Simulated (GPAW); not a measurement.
# AlRh (Pm-3m) in GPAW: a series of runs, part 2 of 2

GPAW 26.7.0. The steps go on from the part before.

### 3 Relaxation of cell and atoms, PBEsol+D3

run.py

```python
from ase import Atoms
from ase.calculators.mixing import SumCalculator
from ase.filters import FrechetCellFilter
from ase.io import write
from ase.optimize import BFGS
from dftd3.ase import DFTD3
from gpaw import GPAW, PW, setup_paths

setup_paths.insert(0, '.')

atoms = Atoms(['Rh', 'Al'],
              cell=[[2.97732247, 0.0, 0.0],
                    [0.0, 2.97732247, 0.0],
                    [0.0, 0.0, 2.97732247]],
              scaled_positions=[[0.5, 0.5, 0.5],
                                [0.0, 0.0, 0.0]],
              pbc=True)

calc = GPAW(mode=PW(600),
            xc='PBEsol',
            kpts={'size': (9, 9, 9), 'gamma': True},
            occupations={'name': 'fermi-dirac', 'width': 0.05},
            nbands=19,
            convergence={'density': 1e-05, 'forces': 0.0001},
            maxiter=150,
            txt='gpaw.txt')
atoms.calc = SumCalculator([calc, DFTD3(method='pbesol', damping='d3zero')])
opt = BFGS(FrechetCellFilter(atoms), trajectory='relax.traj', logfile='-')
done = opt.run(fmax=0.02, steps=60)
calc.write('gs.gpw')
write('result.traj', atoms)
print('Converged:', done)
print('Cell:', atoms.cell.cellpar().round(4))
print('Volume:', round(atoms.get_volume(), 4))
print(atoms.get_scaled_positions().round(5))
```

Potentials or basis: PAW data sets generated in the run's folder for this functional, pw.

On the command line:

```
gpaw-setup -f PBEsol Al Rh
OMP_NUM_THREADS=1 python run.py
```

gpaw.txt:

```text
__  _  _
 | _ |_)|_||  |
 |__||  | ||/\| - 26.7.0

Input parameters:
  mode=PW(ecut=600.0),
  convergence={'density': 1e-05, 'forces': 0.0001},
  kpts=MonkhorstPack(size=(9, 9, 9), gamma=True),
  maxiter=150,
  nbands=19,
  occupations=Occupations(name='fermi-dirac', width=0.05),
  xc=XC(name='PBEsol')

Diagonalizing LCAO Hamiltonian
Converting LCAO to pw mode
   .------.
  /|      |
 * |      |
 | |  Rh  |
 | .------.
 |/      /
 Al-----*

Atoms  # Å, Bohr magnetons
|   | symbol |        x |        y |        z |    initial magnetic moments |
|---|--------|----------|----------|----------|-----------------------------|
| 0 |     Rh | 1.488661 | 1.488661 | 1.488661 | ( 0.0000,  0.0000,  0.0000) |
| 1 |     Al | 0.000000 | 0.000000 | 0.000000 | ( 0.0000,  0.0000,  0.0000) |

Unit cell  # Å
| periodic |        x |        y |        z |  lengths |    angles |
|----------|----------|----------|----------|----------|-----------|
|      yes | 2.977322 | 0.000000 | 0.000000 | 2.977322 | 90.000000 |
|      yes | 0.000000 | 2.977322 | 0.000000 | 2.977322 | 90.000000 |
|      yes | 0.000000 | 0.000000 | 2.977322 | 2.977322 | 90.000000 |

Number of symmetries: 48
Symmetry operations  # r_c * U_cc + t_c -> r_c
|    | kind |            matrix            |
|----|------|------------------------------|
|  0 |  E   |  1, 0, 0,  0, 1, 0,  0, 0, 1 |
[... 281 lines left out ...]
|  5 |  σ   |  1, 0, 0,  0, 0,-1,  0,-1, 0 |
|  6 |  σ   |  1, 0, 0,  0,-1, 0,  0, 0, 1 |
|  7 |  C2  |  1, 0, 0,  0,-1, 0,  0, 0,-1 |
|  8 |  σ   |  0, 1, 0,  1, 0, 0,  0, 0, 1 |
[... 230 lines left out ...]
Stress tensor  # eV/Ang^3
|         x |         y |         z |
|-----------|-----------|-----------|
| -0.015006 | -0.000000 |  0.000000 |
| -0.000000 | -0.015006 |  0.000000 |
|  0.000000 |  0.000000 | -0.015006 |

Forces  # eV/Ang
|        x |        y |        z |
|----------|----------|----------|
| -0.00000 | -0.00000 | -0.00000 |  # Rh   0
| -0.00000 | -0.00000 | -0.00000 |  # Al   1

Interpolating wave functions to new cell

           Rh

       Al

Atoms  # Å, Bohr magnetons
|   | symbol |        x |        y |        z |    initial magnetic moments |
|---|--------|----------|----------|----------|-----------------------------|
| 0 |     Rh | 1.477897 | 1.477897 | 1.477897 | ( 0.0000,  0.0000,  0.0000) |
| 1 |     Al | 0.000000 | 0.000000 | 0.000000 | ( 0.0000,  0.0000,  0.0000) |

Unit cell  # Å
| periodic |        x |        y |         z |  lengths |    angles |
|----------|----------|----------|-----------|----------|-----------|
|      yes | 2.955795 | 0.000000 | -0.000000 | 2.955795 | 90.000000 |
|      yes | 0.000000 | 2.955795 |  0.000000 | 2.955795 | 90.000000 |
|      yes | 0.000000 | 0.000000 |  2.955795 | 2.955795 | 90.000000 |

Number of symmetries: 48
Symmetry operations  # r_c * U_cc + t_c -> r_c
|    | kind |            matrix            |
|----|------|------------------------------|
|  0 |  E   |  1, 0, 0,  0, 1, 0,  0, 0, 1 |
|  1 |  σ   |  1, 0, 0,  0, 1, 0,  0, 0,-1 |
|  2 |  σ   |  1, 0, 0,  0, 0, 1,  0, 1, 0 |
|  3 |  C4  |  1, 0, 0,  0, 0, 1,  0,-1, 0 |
|  4 |  C4  |  1, 0, 0,  0, 0,-1,  0, 1, 0 |
|  5 |  σ   |  1, 0, 0,  0, 0,-1,  0,-1, 0 |
|  6 |  σ   |  1, 0, 0,  0,-1, 0,  0, 0, 1 |
|  7 |  C2  |  1, 0, 0,  0,-1, 0,  0, 0,-1 |
|  8 |  σ   |  0, 1, 0,  1, 0, 0,  0, 0, 1 |
[... 230 lines left out ...]
Stress tensor  # eV/Ang^3
|         x |         y |         z |
|-----------|-----------|-----------|
| -0.034725 | -0.000000 | -0.000000 |
| -0.000000 | -0.034725 |  0.000000 |
| -0.000000 |  0.000000 | -0.034725 |

Forces  # eV/Ang
|        x |       y |        z |
|----------|---------|----------|
| -0.00000 | 0.00000 | -0.00000 |  # Rh   0
|  0.00000 | 0.00000 |  0.00000 |  # Al   1

# Writing to gs.gpw (mode='')
```

Results:

```yaml
Free_energy: -15.0710 eV
Relaxed_volume: 12.91 Å³/atom
Relaxed_cell: a = 2.956 Å, b = 2.956 Å, c = 2.956 Å, α = 90.00°, β = 90.00°, γ = 90.00°
Space_group_after_relaxing_to_0.05_Å: Pm-3m (No. 221)
Energy_gained_by_relaxing: 4.0 meV/atom
Ionic_steps: 3
Pressure_after_relaxing: 0.1 GPa
Band_gap_on_the_k_mesh: none (metal or under the smearing width)
Dispersion_energy_per_atom: -0.348 eV
```

Step by step:
| step | energy change (eV) | largest force (eV/Å) | pressure (GPa) | volume (Å³) |
| --- | --- | --- | --- | --- |
| 1 | 0.0000 | 0.0000 | -4.43 | 26.39 |
| 2 | -0.0047 | 0.0000 | -2.86 | 26.19 |
| 3 | -0.0079 | 0.0000 | 0.08 | 25.82 |

Final structure:
```cif
data_structure
_symmetry_space_group_name_H-M 'P 1'
_symmetry_Int_Tables_number 1
_cell_length_a 2.9558
_cell_length_b 2.9558
_cell_length_c 2.9558
_cell_angle_alpha 90.000
_cell_angle_beta 90.000
_cell_angle_gamma 90.000
_cell_volume 25.82
loop_
_atom_site_label
_atom_site_type_symbol
_atom_site_fract_x
_atom_site_fract_y
_atom_site_fract_z
_atom_site_occupancy
Rh1 Rh 0.50000 0.50000 0.50000 1
Al1 Al 0.00000 0.00000 0.00000 1
```

Caveat: the real-space grid changes only in steps as the cell moves; pairwise dispersion overbinds metals, which lowers pressure and volume.

### 4 Relaxation of cell and atoms, PBEsol+D3(BJ)

run.py, as its differences from that of step 3:

```diff
@@ -26,3 +26,3 @@
             txt='gpaw.txt')
-atoms.calc = SumCalculator([calc, DFTD3(method='pbesol', damping='d3zero')])
+atoms.calc = SumCalculator([calc, DFTD3(method='pbesol', damping='d3bj')])
 opt = BFGS(FrechetCellFilter(atoms), trajectory='relax.traj', logfile='-')
```

On the command line:

```
gpaw-setup -f PBEsol Al Rh
OMP_NUM_THREADS=1 python run.py
```

The run converged. Its results:

```
Free energy                            : -15.4087 eV
Relaxed volume                         : 12.85 Å³/atom
Relaxed cell                           : a = 2.951 Å, b = 2.951 Å, c = 2.951 Å, α = 90.00°, β = 90.00°, γ = 90.00°
Space group after relaxing (to 0.05 Å) : Pm-3m (No. 221)
Energy gained by relaxing              : 5.9 meV/atom
Ionic steps                            : 3
Pressure after relaxing                : 0.1 GPa
Band gap on the k mesh                 : none (metal or under the smearing width)
Dispersion energy per atom             : -0.519 eV
```

The path:
```csv
step,energy change (eV),largest force (eV/Å),pressure (GPa),volume (Å³)
1,0.0000,0.0000,-5.45,26.39
2,-0.0071,0.0000,-3.49,26.14
3,-0.0117,0.0000,0.12,25.71
```

Final structure:
```yaml
crystal:
  lattice:
    - [2.95139, 0.00000, 0.00000]
    - [0.00000, 2.95139, 0.00000]
    - [0.00000, 0.00000, 2.95139]
  atoms:
    - { symbol: Rh, position: [0.50000, 0.50000, 0.50000] }
    - { symbol: Al, position: [0.00000, 0.00000, 0.00000] }
```

Levels at points of the mesh, in eV from the Fermi level:
```csv
k point,band 7,band 8,band 9,band 10,band 11,band 12
"(0.00, 0.00, 0.00)",-1.67,-1.67,-1.67,5.19,5.19,5.19
```

Caveat: the real-space grid changes only in steps as the cell moves; pairwise dispersion overbinds metals, which lowers pressure and volume.

### 5 Relaxation of cell and atoms, PBEsol+D3(BJ)+ATM

run.py, as its differences from that of step 4:

```diff
@@ -26,3 +26,3 @@
             txt='gpaw.txt')
-atoms.calc = SumCalculator([calc, DFTD3(method='pbesol', damping='d3bj')])
+atoms.calc = SumCalculator([calc, DFTD3(damping='d3bj', params_tweaks=dict(method='pbesol', atm=True))])
 opt = BFGS(FrechetCellFilter(atoms), trajectory='relax.traj', logfile='-')
```

On the command line:

```
gpaw-setup -f PBEsol Al Rh
OMP_NUM_THREADS=1 python run.py
```

Results (log left out):

- Free energy: -15.2893 eV
- Relaxed volume: 12.94 Å³/atom
- Relaxed cell: a = 2.958 Å, b = 2.958 Å, c = 2.958 Å, α = 90.00°, β = 90.00°, γ = 90.00°
- Space group after relaxing (to 0.05 Å): Pm-3m (No. 221)
- Energy gained by relaxing: 3.2 meV/atom
- Ionic steps: 3
- Pressure after relaxing: 0.1 GPa
- Band gap on the k mesh: none (metal or under the smearing width)
- Dispersion energy per atom: -0.456 eV

The path:
| step | energy change (eV) | largest force (eV/Å) | pressure (GPa) | volume (Å³) |
| --- | --- | --- | --- | --- |
| 1 | 0.0000 | 0.0000 | -4.07 | 26.39 |
| 2 | -0.0039 | 0.0000 | -2.58 | 26.20 |
| 3 | -0.0065 | 0.0000 | 0.07 | 25.88 |

Final structure:
```
Rh Al
1.0
     2.95811    0.00000    0.00000
     0.00000    2.95811    0.00000
     0.00000    0.00000    2.95811
Rh Al
1 1
Direct
  0.50000 0.50000 0.50000
  0.00000 0.00000 0.00000
```

Levels at points of the mesh, in eV from the Fermi level:
| k point | band 6 | band 7 | band 8 | band 9 | band 10 | band 11 | band 12 | band 13 |
| --- | --- | --- | --- | --- | --- | --- | --- | --- |
| (0.00, 0.00, 0.00) | -5.05 | -1.65 | -1.65 | -1.65 | 5.17 | 5.17 | 5.17 | 9.71 |

Caveat: the real-space grid changes only in steps as the cell moves; pairwise dispersion overbinds metals, which lowers pressure and volume.

### 6 Relaxation of cell and atoms, PBEsol+D4

run.py, as its differences from that of step 5:

```diff
@@ -5,3 +5,3 @@
 from ase.optimize import BFGS
-from dftd3.ase import DFTD3
+from dftd4.ase import DFTD4
 from gpaw import GPAW, PW, setup_paths
@@ -26,3 +26,3 @@
             txt='gpaw.txt')
-atoms.calc = SumCalculator([calc, DFTD3(damping='d3bj', params_tweaks=dict(method='pbesol', atm=True))])
+atoms.calc = SumCalculator([calc, DFTD4(method='pbesol')])
 opt = BFGS(FrechetCellFilter(atoms), trajectory='relax.traj', logfile='-')
```

Potentials or basis: PAW data sets generated in the run's folder for this functional, pw.

On the command line:

```
gpaw-setup -f PBEsol Al Rh
OMP_NUM_THREADS=1 python run.py
```

The run converged. Its results:

- Free energy: -15.1245 eV
- Relaxed volume: 12.99 Å³/atom
- Relaxed cell: a = 2.962 Å, b = 2.962 Å, c = 2.962 Å, α = 90.00°, β = 90.00°, γ = 90.00°
- Space group after relaxing (to 0.05 Å): Pm-3m (No. 221)
- Energy gained by relaxing: 2.1 meV/atom
- Ionic steps: 3
- Pressure after relaxing: 0.0 GPa
- Band gap on the k mesh: none (metal or under the smearing width)
- Dispersion energy per atom: -0.373 eV

The path:
```csv
step,energy change (eV),largest force (eV/Å),pressure (GPa),volume (Å³)
1,0.0000,0.0000,-3.30,26.39
2,-0.0026,0.0000,-2.09,26.24
3,-0.0042,0.0000,0.04,25.98
```

Final structure:
```cif
data_structure
_symmetry_space_group_name_H-M 'P 1'
_symmetry_Int_Tables_number 1
_cell_length_a 2.9618
_cell_length_b 2.9618
_cell_length_c 2.9618
_cell_angle_alpha 90.000
_cell_angle_beta 90.000
_cell_angle_gamma 90.000
_cell_volume 25.98
loop_
_atom_site_label
_atom_site_type_symbol
_atom_site_fract_x
_atom_site_fract_y
_atom_site_fract_z
_atom_site_occupancy
Rh1 Rh 0.50000 0.50000 0.50000 1
Al1 Al 0.00000 0.00000 0.00000 1
```

Levels at points of the mesh, in eV from the Fermi level:
| k point | band 6 | band 7 | band 8 | band 9 | band 10 | band 11 | band 12 | band 13 |
| --- | --- | --- | --- | --- | --- | --- | --- | --- |
| (0.00, 0.00, 0.00) | -5.02 | -1.64 | -1.64 | -1.64 | 5.15 | 5.15 | 5.15 | 9.69 |

Caveat: the real-space grid changes only in steps as the cell moves; pairwise dispersion overbinds metals, which lowers pressure and volume.

### 7 Summary

```tsv
level	gap on the mesh (eV)	pressure (GPa)	relaxed volume (Å³/atom)
PBEsol	none	0.0	13.24
PBEsol+D3	none	0.1	12.91
PBEsol+D3(BJ)	none	0.1	12.85
PBEsol+D3(BJ)+ATM	none	0.1	12.94
PBEsol+D4	none	0.0	12.99
```

Alike in all rows: task relaxation of cell and atoms; potentials or basis PAW data sets generated in the run's folder for this functional, pw; no spin polarisation; cell relaxed; k mesh 9 × 9 × 9; cutoff (eV) 600; smearing fermi-dirac 0.05 eV.

Caveats: the real-space grid changes only in steps as the cell moves; pairwise dispersion overbinds metals, which lowers pressure and volume (some runs).

Absolute energies hang on the potentials; compare differences alone.
